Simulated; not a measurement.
LaCuSeO: pressure and gap against volume

A database entry relaxed whole under r2SCAN (P4/nmm):

```yaml
crystal:
  lattice:
    - [4.05641, 0.00000, 0.00000]
    - [0.00000, 4.05641, 0.00000]
    - [0.00000, 0.00000, 8.81675]
  atoms:
    - { symbol: La, position: [0.50000, 0.00000, 0.14035] }
    - { symbol: La, position: [0.00000, 0.50000, 0.85965] }
    - { symbol: Cu, position: [0.50000, 0.50000, 0.50000] }
    - { symbol: Cu, position: [0.00000, 0.00000, 0.50000] }
    - { symbol: Se, position: [0.50000, 0.00000, 0.66698] }
    - { symbol: Se, position: [0.00000, 0.50000, 0.33302] }
    - { symbol: O, position: [0.50000, 0.50000, 0.00000] }
    - { symbol: O, position: [0.00000, 0.00000, 0.00000] }
```

The cell was scaled uniformly, its shape held, and the atoms relaxed at each volume with plane-wave PAW DFT (r2SCAN, 500 eV, 8×8×4 Γ-centred mesh, fermi-dirac occupations of width 0.020 eV; no spin, no spin-orbit coupling). One row is withheld.

```json
{"volume (Å³/atom)": "17.046", "energy over the lowest (meV/atom)": "19.4", "pressure (GPa)": "6.06", "gap over mesh and path (eV)": "1.791"}
{"volume (Å³/atom)": "17.409", "energy over the lowest (meV/atom)": "?", "pressure (GPa)": "?", "gap over mesh and path (eV)": "?"}
{"volume (Å³/atom)": "17.772", "energy over the lowest (meV/atom)": "2.0", "pressure (GPa)": "1.80", "gap over mesh and path (eV)": "1.829"}
{"volume (Å³/atom)": "18.134", "energy over the lowest (meV/atom)": "0.0", "pressure (GPa)": "0.01", "gap over mesh and path (eV)": "1.840"}
{"volume (Å³/atom)": "18.497", "energy over the lowest (meV/atom)": "1.8", "pressure (GPa)": "-1.59", "gap over mesh and path (eV)": "1.843"}
{"volume (Å³/atom)": "18.860", "energy over the lowest (meV/atom)": "7.1", "pressure (GPa)": "-3.02", "gap over mesh and path (eV)": "1.842"}
{"volume (Å³/atom)": "19.222", "energy over the lowest (meV/atom)": "15.4", "pressure (GPa)": "-4.30", "gap over mesh and path (eV)": "1.741"}
```

Task: Fit the pressures of the other rows to the third-order Birch-Murnaghan form.

Result: With f = [(V₀/V)^(2/3) − 1]/2 and P = 3B₀f(1 + 2f)^(5/2)[1 + 3(B₀′ − 4)f/2], least squares gives V₀ = 18.14 Å³ an atom, B₀ = 84.6 GPa and B₀′ = 4.6; the rows miss the fit by less than 0.01 GPa. The slope of the energies differs from these pressures by less than 0.05 GPa.

Task: How does the gap move with volume?

Result: It runs from 1.79 eV at the smallest volume to 1.74 eV at the largest, not along one parabola, so no one slope is given.

Task: What does the withheld row hold?

Result: The fit gives 3.81 GPa at 17.409 Å³; the run gave 3.82 GPa and 8.3 meV an atom. Its gap is 1.812 eV.

Caveats: the shape of the cell was held, so B₀ is an upper bound where the axes differ in stiffness; 0 K, fixed nuclei; the symmetry was kept, and this need not be the phase that is stable at 0 K; one mesh for all volumes; r2SCAN gaps lie as a rule under measured ones; no spin-orbit coupling, which narrows gaps of heavier elements; pressure is positive in compression.

Cost: 8 timed runs behind this (inputs of 8 atoms) took 57 s to 1.9 min of wall time each (median 98 s), on 2 threads of Intel Xeon Platinum 8488C (Sapphire Rapids). Launch command: `dft run input.yaml --threads 2 --pin off --max-ram 5632MiB --backend cpu --events-out ev --progress --plain --runs-dir out`. The hosts were shared, and the program was a development build.
